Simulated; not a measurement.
**GeP: levels along high-symmetry lines**

```
Ge P
1.0
    -1.77200    1.77200    2.79050
     1.77200   -1.77200    2.79050
     1.77200    1.77200   -2.79050
Ge P
1 1
Direct
  0.00000 0.00000 0.00000
  0.42700 0.42700 0.00000
```

Atoms are numbered in the order listed.

The conventional cell has a = 3.544 Å, b = 3.544 Å, c = 5.581 Å, α = 90.00°, β = 90.00°, γ = 90.00°. Around Ge (atom 1) lie 5 P at 2.38 to 2.54 Å. Around P (atom 2) lie 5 Ge at 2.38 to 2.54 Å.

The cell is COD entry 1528443, as deposited and not checked against the literature; nothing was relaxed.

All numbers below come from an electronic-structure code, DFT, PBE, all-electron LAPW, scalar-relativistic.

The runs use a Γ-centred 13×13×13 k mesh, Fermi–Dirac smearing of 0.05 eV, basis error target 0.25 meV/atom, no spin polarisation.

Points in fractions of the reciprocal vectors of this cell: Γ (0, 0, 0), X (0, 0, 0.5), P (0.25, 0.25, 0.25), N (0, 0.5, 0), M (0.5, 0.5, -0.5), S (0.351, 0.649, -0.351), S0 (-0.351, 0.351, 0.351). The path joins them by straight lines in the order Γ–X–P–N–Γ–M–S–S0–Γ; legs that retrace an earlier one aren't tabulated. Energies are in eV from the Fermi level.

Task: Metal or insulator at this level of theory?

Result: No gap opens: metallic or semimetallic.

Task: Tabulate bands 16 to 20, counted from the lowest band of the run, along the path.

Result: 
```tsv
k (1/Å)	point	band 16	band 17	band 18	band 19	band 20
0.00	Γ	-1.27	-1.16	-0.81	4.07	4.79
0.31		-1.98	-1.51	1.66	3.53	4.05
0.63		-3.19	-2.85	-0.37	2.83	5.00
0.94		-4.88	-4.08	-2.66	1.95	6.38
1.25	X	-6.37	-4.40	-3.18	1.64	7.27
1.39		-6.59	-4.55	-2.81	1.92	6.46
1.54		-6.55	-4.93	-1.96	2.69	4.99
1.68		-6.26	-5.40	-0.99	3.63	3.81
1.82	P	-5.86	-5.86	-0.47	2.97	5.16
2.04		-5.29	-4.89	-0.61	2.52	5.59
2.26		-3.91	-3.16	-0.81	1.84	5.90
2.48		-2.47	-1.52	-0.21	1.38	3.99
2.70	N	-2.10	-0.49	1.07	1.51	2.36
2.97		-1.97	-0.74	1.25	2.12	2.13
3.23		-1.61	-1.06	1.33	2.40	3.40
3.49		-1.22	-1.17	0.61	3.39	4.55
3.75	Γ	-1.27	-1.16	-0.81	4.07	4.79
4.03		-1.71	-1.71	0.27	3.02	4.77
4.32		-2.53	-2.53	-1.63	3.70	5.08
4.60		-3.16	-3.16	-3.12	2.96	8.03
4.88	M	-3.58	-3.38	-3.38	2.70	9.15
5.01		-4.51	-3.32	-2.51	2.99	8.38
5.14		-5.40	-3.13	-1.69	3.83	7.11
5.28		-5.92	-2.81	-1.00	5.03	5.85
5.41	S	-5.95	-2.38	-0.36	4.68	5.84
5.74		-4.33	-1.43	0.83	2.86	3.74
6.07		-2.10	-0.49	1.07	1.51	2.36
6.41		-4.33	-1.43	0.83	2.86	3.74
6.74	S0	-5.95	-2.38	-0.36	4.68	5.84
7.05		-4.92	-0.98	1.30	2.42	4.37
7.36		-3.24	-0.21	2.02	2.67	3.23
7.67		-1.57	-0.95	1.07	3.89	3.97
7.99	Γ	-1.27	-1.16	-0.81	4.07	4.79
```

Cost: the run behind this (2 atoms in its input) needed 73 s of wall time on one thread (processor not recorded). The program was a development build.
